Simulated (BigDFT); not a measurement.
# AlP (P1) in BigDFT: convergence with fine region

Aim: find how far fine region must go before the results for AlP settle, at RPBE. This setting moves, with any that are tied to it; all else stays.

Everything below comes from runs of BigDFT 1.9.6. Logs are shortened: lines on timing, memory, paths and dates and some standing lists are left out, and cuts for length are marked.

## (1) The cell of the first run

The typed cell holds 4 atoms: a = 3.854 Å, b = 3.854 Å, c = 5.451 Å, α = 90.00°, β = 90.00°, γ = 90.00°.

The cell isn't the ideal one: atoms moved at random.

## (2) With fine region 3

input.yaml

```yaml
dft:
  hgrids: [0.5203, 0.5203, 0.55]
  rmult: [10.0, 3.0]
  ixc: -117130
  gnrm_cv: 3.e-05
  ncong: 2
  idsx: 6
  itermax: 80
  nrepmax: 2
kpt:
  method: mpgrid
  ngkpt: [4, 4, 3]
ig_occupation:
  Al: {3p: 1.0, 3s: 2.0}
  P: {3p: 3.0, 3s: 2.0}
```

posinp.ascii

```
# AlP
3.8544390642 0.0 3.8544390642
0.0 0.0 5.4510000000
#keyword: angstroem, periodic
   3.8120672156    1.8907411208    4.0441732140 P
   1.8848476835    3.8179606529    1.3186732140 P
   1.9119887161    1.9028575500    2.7388086165 Al
   3.8392082482    3.8300770821    0.0133086165 Al
```

Potentials or basis: GTH-PBE (Al q3, P q5).

Started as:

```bash
> OMP_NUM_THREADS=1 bigdft  # reads input.yaml, posinp.ascii, psppar.Al, psppar.P
```

Run time: 46 s. Hardware: 1 thread of AMD EPYC 9R45 (Zen 5), shared host; peak memory 0.3 GiB.

Results:

```
Free energy   : -474.4832 eV
Pressure      : 2.8 GPa
Largest force : 0.695 eV/Å
```

## (3) With fine region 4

input.yaml: that of step 2 with these lines changed.

```diff
@@ -2,3 +2,3 @@
   hgrids: [0.5203, 0.5203, 0.55]
-  rmult: [10.0, 3.0]
+  rmult: [10.0, 4.0]
   ixc: -117130
```

posinp.ascii is that of step 2.

Potentials or basis: GTH-PBE (Al q3, P q5).

Started as:

```bash
> OMP_NUM_THREADS=1 bigdft  # reads input.yaml, posinp.ascii, psppar.Al, psppar.P
```

Wall time 46 s (1 thread of AMD EPYC 9R45 (Zen 5), shared host); peak memory 0.41 GiB.

Results:

```yaml
Free_energy: -474.5153 eV
Pressure: 2.9 GPa
Largest_force: 0.691 eV/Å
```

## (4) With fine region 5

input.yaml: that of step 3 with these lines changed.

```diff
@@ -2,3 +2,3 @@
   hgrids: [0.5203, 0.5203, 0.55]
-  rmult: [10.0, 4.0]
+  rmult: [10.0, 5.0]
   ixc: -117130
```

posinp.ascii is that of step 3.

Started as:

```bash
> OMP_NUM_THREADS=1 bigdft  # reads input.yaml, posinp.ascii, psppar.Al, psppar.P
```

Run time: 48 s. Hardware: 1 thread of AMD EPYC 9R45 (Zen 5), shared host; peak memory 0.6 GiB.

What came out:

| Quantity | Value |
| --- | --- |
| Free energy | -474.5233 eV |
| Pressure | 2.9 GPa |
| Largest force | 0.700 eV/Å |

## (5) With fine region 6

input.yaml: that of step 4 with these lines changed.

```diff
@@ -2,3 +2,3 @@
   hgrids: [0.5203, 0.5203, 0.55]
-  rmult: [10.0, 5.0]
+  rmult: [10.0, 6.0]
   ixc: -117130
```

posinp.ascii is that of step 4.

Started as:

```bash
> OMP_NUM_THREADS=1 bigdft  # reads input.yaml, posinp.ascii, psppar.Al, psppar.P
```

It took 52 s on 1 thread of AMD EPYC 9R45 (Zen 5), shared host; peak memory 0.87 GiB.

The run converged. Its results:

```
Free energy   : -474.5259 eV
Pressure      : 2.9 GPa
Largest force : 0.692 eV/Å
```

## (6) With fine region 7

input.yaml: that of step 5 with these lines changed.

```diff
@@ -2,3 +2,3 @@
   hgrids: [0.5203, 0.5203, 0.55]
-  rmult: [10.0, 6.0]
+  rmult: [10.0, 7.0]
   ixc: -117130
```

posinp.ascii is that of step 5.

Potentials or basis: GTH-PBE (Al q3, P q5).

Started as:

```bash
> OMP_NUM_THREADS=1 bigdft  # reads input.yaml, posinp.ascii, psppar.Al, psppar.P
```

It took 55 s on 1 thread of AMD EPYC 9R45 (Zen 5), shared host; peak memory 1.1 GiB.

Results (log left out):

| Property | Result |
| --- | --- |
| Free energy | -474.5265 eV |
| Pressure | 2.9 GPa |
| Largest force | 0.691 eV/Å |

## (7) With fine region 8

input.yaml: that of step 6 with these lines changed.

```diff
@@ -2,3 +2,3 @@
   hgrids: [0.5203, 0.5203, 0.55]
-  rmult: [10.0, 7.0]
+  rmult: [10.0, 8.0]
   ixc: -117130
```

posinp.ascii is that of step 6.

Started as:

```bash
> OMP_NUM_THREADS=1 bigdft  # reads input.yaml, posinp.ascii, psppar.Al, psppar.P
```

Wall time 57 s (1 thread of AMD EPYC 9R45 (Zen 5), shared host); peak memory 1.3 GiB.

It converged, with:

```yaml
Free_energy: -474.5265 eV
Pressure: 2.9 GPa
Largest_force: 0.691 eV/Å
```

## (8) With fine region 10

input.yaml: that of step 7 with these lines changed.

```diff
@@ -2,3 +2,3 @@
   hgrids: [0.5203, 0.5203, 0.55]
-  rmult: [10.0, 8.0]
+  rmult: [10.0, 10.0]
   ixc: -117130
```

posinp.ascii is that of step 7.

Potentials or basis: GTH-PBE (Al q3, P q5).

Started as:

```bash
> OMP_NUM_THREADS=1 bigdft  # reads input.yaml, posinp.ascii, psppar.Al, psppar.P
```

The program printed:

```text
Version Number                        : 1.9.5-dirty
[... echo of the input with its defaults ...]
  #--------------------------------------------------------------------------------------- |
  #------------------------------------------------ Input Atomic System (file: posinp.ascii)
 Atomic System Properties:
   Number of atomic types              :  2
   Number of atoms                     :  4
   Types of atoms                      :  [ P, Al ]
   Boundary Conditions                 : Periodic #Code: P
   Box Sizes (AU)                      :  [  7.28383E+00,  7.28383E+00,  1.03009E+01 ]
   Number of Symmetries                :  1
   Space group                         : P 1
  #-------------------------------------------------- Geometry optimization Input Parameters
 Geometry Optimization Parameters:
   Maximum steps                       :  1
   Algorithm                           : none
   Random atomic displacement          :  0.0E+00
   Fluctuation in forces               :  1.0E+00
   Maximum in forces                   :  0.0E+00
   Steepest descent step               :  4.0E+00
  #------------------- K points description (Reduced and Brillouin zone coordinates, Weight)
 K points:
 -  {Rc:  [  0.0000,  0.0000,  0.0000 ], Bz:  [  0.0000,  0.0000,  0.0000 ], Wgt:  0.0208} # 0001
 -  {Rc:  [  0.2500,  0.0000,  0.0000 ], Bz:  [  0.2157,  0.0000,  0.0000 ], Wgt:  0.0417} # 0002
 -  {Rc:  [  0.5000,  0.0000,  0.0000 ], Bz:  [  0.4313,  0.0000,  0.0000 ], Wgt:  0.0208} # 0003
 -  {Rc:  [  0.0000,  0.2500,  0.0000 ], Bz:  [  0.0000,  0.2157,  0.0000 ], Wgt:  0.0417} # 0004
 -  {Rc:  [  0.2500,  0.2500,  0.0000 ], Bz:  [  0.2157,  0.2157,  0.0000 ], Wgt:  0.0417} # 0005
 -  {Rc:  [  0.5000,  0.2500,  0.0000 ], Bz:  [  0.4313,  0.2157,  0.0000 ], Wgt:  0.0417} # 0006
[... 18 lines left out ...]
 -  {Rc:  [  0.5000, -0.2500,  0.3333 ], Bz:  [  0.4313, -0.2157,  0.2033 ], Wgt:  0.0417} # 0025
 -  {Rc:  [ -0.2500, -0.2500,  0.3333 ], Bz:  [ -0.2157, -0.2157,  0.2033 ], Wgt:  0.0417} # 0026
  #------------------------------------------------------------------------ Input parameters
 DFT parameters:
   eXchange Correlation:
     XC ID                             :  &ixc -117130
     Exchange-Correlation reference:
       "XC= Hammer, Hansen, and Norskov+ Perdew, Burke & Ernzerhof"
     XC functional implementation      : libXC
     Spin polarization                 :  No
 Basis set definition:
   Suggested Grid Spacings (a0)        :  [  0.52,  0.52,  0.55 ]
   Coarse and Fine Radii Multipliers   :  [  10.0,  10.0 ]
 Self-Consistent Cycle Parameters:
   Wavefunction:
     Gradient Norm Threshold           :  &gnrm_cv  3.0E-05
     CG Steps for Preconditioner       :  2
     DIIS History length               :  6
     Max. Wfn Iterations               :  &itermax  80
     Max. Subspace Diagonalizations    :  2
     Input wavefunction policy         : INPUT_PSI_LCAO # 0
     Output wavefunction policy        : NONE # 0
     Output grid policy                : NONE # 0
     Virtual orbitals                  :  0
     Number of plotted density orbitals:  0
   Density/Potential:
     Max. Iterations                   :  1
  #----------------------------------------------------------------------- System Properties
 Properties of atoms in the system:
 - Symbol                              : P #Type No.  01
   No. of Electrons                    :  5
   No. of Atoms                        :  2
   Radii of active regions (AU):
[... 233 lines left out ...]
                -1.48E-10],           Orthogonalization Method:  0}
       -  &FINAL001  { #---------------------------------------------------------- iter: 14
 Total electronic charge:  15.999999993836,
 iter:  14, EKS: -1.74385289009986444E+01, gnrm:  1.67E-05, D: -1.58E-09,  #FINAL
 Energies: {Ekin:  6.96612754294E+00, Epot: -9.53448720074E+00, Enl:  3.46176300627E+00,
              EH:  1.86488779512E+00,  EXC: -5.04665166252E+00, EvXC: -6.54686516110E+00,
            Eion: -1.79672579529E+01},
 }
       Non-Hermiticity of Hamiltonian in the Subspace:  1.35E-31
        #Eigenvalues and New Occupation Numbers
       Orbitals: [
  # Kpt #0001 BZ coord. =     0.000000    0.000000    0.000000
 {e: -2.043628282000E-01, f:  2.0000, k:  1},  # 00001
 {e: -1.185564537856E-01, f:  2.0000, k:  1},  # 00002
 {e:  2.432674164156E-02, f:  2.0000, k:  1},  # 00003
 {e:  1.384923242231E-01, f:  2.0000, k:  1},  # 00004
 {e:  1.448644580766E-01, f:  2.0000, k:  1},  # 00005
 {e:  2.115798372641E-01, f:  2.0000, k:  1},  # 00006
 {e:  2.197105853544E-01, f:  2.0000, k:  1},  # 00007
 {e:  2.247725435709E-01, f:  2.0000, k:  1},  # 00008
  # Kpt #0002 BZ coord. =     0.215655    0.000000    0.000000
 {e: -1.876346629237E-01, f:  2.0000, k:  2},  # 00001
 {e: -1.190694095125E-01, f:  2.0000, k:  2},  # 00002
 {e:  3.294254781396E-02, f:  2.0000, k:  2},  # 00003
 {e:  9.165680063947E-02, f:  2.0000, k:  2},  # 00004
 {e:  1.339551186512E-01, f:  2.0000, k:  2},  # 00005
 {e:  1.588156799264E-01, f:  2.0000, k:  2},  # 00006
 {e:  1.824858354976E-01, f:  2.0000, k:  2},  # 00007
[... 201 lines left out ...]
 {e: -1.312573776133E-01, f:  2.0000, k:  25},  # 00002
 {e:  2.919587702375E-02, f:  2.0000, k:  25},  # 00003
 {e:  3.282566099389E-02, f:  2.0000, k:  25},  # 00004
 {e:  1.264992897726E-01, f:  2.0000, k:  25},  # 00005
 {e:  1.266297625602E-01, f:  2.0000, k:  25},  # 00006
 {e:  1.616413164877E-01, f:  2.0000, k:  25},  # 00007
 {e:  1.645088299081E-01, f:  2.0000, k:  25},  # 00008
  # Kpt #0026 BZ coord. =    -0.215655   -0.215655    0.203322
 {e: -1.602623444936E-01, f:  2.0000, k:  26},  # 00001
 {e: -1.326624462441E-01, f:  2.0000, k:  26},  # 00002
 {e:  4.516682102614E-02, f:  2.0000, k:  26},  # 00003
 {e:  8.043259714272E-02, f:  2.0000, k:  26},  # 00004
 {e:  1.007165840928E-01, f:  2.0000, k:  26},  # 00005
 {e:  1.371870048961E-01, f:  2.0000, k:  26},  # 00006
 {e:  1.678543950847E-01, f:  2.0000, k:  26},  # 00007
 {e:  1.895170743710E-01, f:  2.0000, k:  26}] # 00008
 Last Iteration                        : *FINAL001
  #---------------------------------------------------------------------- Forces Calculation
 Total electronic charge               :  15.999999993836
 Poisson Solver:
   BC                                  : Periodic
   Box                                 :  [  28,  28,  40 ]
[... multipoles left out: they have no meaning along periodic directions ...]
 Calculate local forces                :  Yes
 Calculate Non Local forces            :  Yes
 Stress Tensor calculated              :  Yes
 Stress Tensor:
   Total stress tensor matrix (Ha/Bohr^3):
   -  [ -1.748265290442E-04,  6.844237730028E-07, -5.656584515920E-05 ]
   -  [  6.844237730028E-07, -4.501089670201E-05,  2.224028048793E-05 ]
   -  [ -5.65658451592E-05,  2.224028048793E-05, -7.847575655535E-05 ]
   Pressure:
     Ha/Bohr^3                         : -9.94377274338638E-05
     GPa                               : -2.92556
     PV (Ha)                           : -5.43433427256977E-02
  #-------------------------------- Warnings obtained during the run, check their relevance!
 WARNINGS:
 - PSP generated with a different XC. Input XC is "XC= Hammer, Hansen, and Norskov+ Perdew,
   Burke & Ernzerhof"
 BigDFT infocode                       :  0
 Average noise forces: {x:  1.05838164E-04, y:  9.42139013E-05, z:  8.55838788E-05,
                    total:  1.65537236E-04}
 Clean forces norm (Ha/Bohr): {maxval:  1.344208243170E-02, fnrm2:  7.153034985237E-04}
  #-------------------------------------------------------------------- Atomic Forces (Ha/Bohr)
 Atomic Forces (Ha/Bohr):
 -  {P: [ 6.505390941741E-03,  2.105328344819E-03,  1.157311804814E-02]} # 0001
 -  {P: [ 6.505442835381E-03,  2.105291166343E-03,  1.157309004201E-02]} # 0002
 -  {Al: [-6.399555386046E-03, -2.011079983201E-03, -1.148750490979E-02]} # 0003
 -  {Al: [-6.399602063457E-03, -2.011111725394E-03, -1.148753542280E-02]} # 0004
 Energy (Hartree)                      : -1.74385289009986444E+01
 Force Norm (Hartree/Bohr)             :  2.67451584127609415E-02
```

Wall time 63 s (1 thread of AMD EPYC 9R45 (Zen 5), shared host); peak memory 1.5 GiB.

Results:

```
Free energy   : -474.5265 eV
Pressure      : 2.9 GPa
Largest force : 0.691 eV/Å
```

## (9) Summary

```
fine region  energy less the tightest run, at zero smearing (meV/atom)  pressure (GPa)  largest force (eV/Å)  SCF cycles  CPU time (s)  peak memory (GiB)
          3                                                      10.83            2.76                 0.695          13            46                0.3
          4                                                       2.81            2.90                 0.691          13            46               0.41
          5                                                       0.82            2.93                 0.700          13            48                0.6
          6                                                       0.17            2.92                 0.692          13            52               0.87
          7                                                       0.01            2.93                 0.691          14            55                1.1
          8                                                       0.00            2.93                 0.691          14            57                1.3
         10                                                       0.00            2.93                 0.691          14            63                1.5
```

Against the tightest run, the energy stays within 1 meV/atom from 5 on; the pressure stays within 0.1 GPa from 4 on; the largest force stays within 0.005 eV/Å from 6 on. The tightest run that finished is the yardstick and may itself not be fully converged.

Caveats: all runs use coarse meshes; the potentials were made for another functional, which shifts forces and pressure.
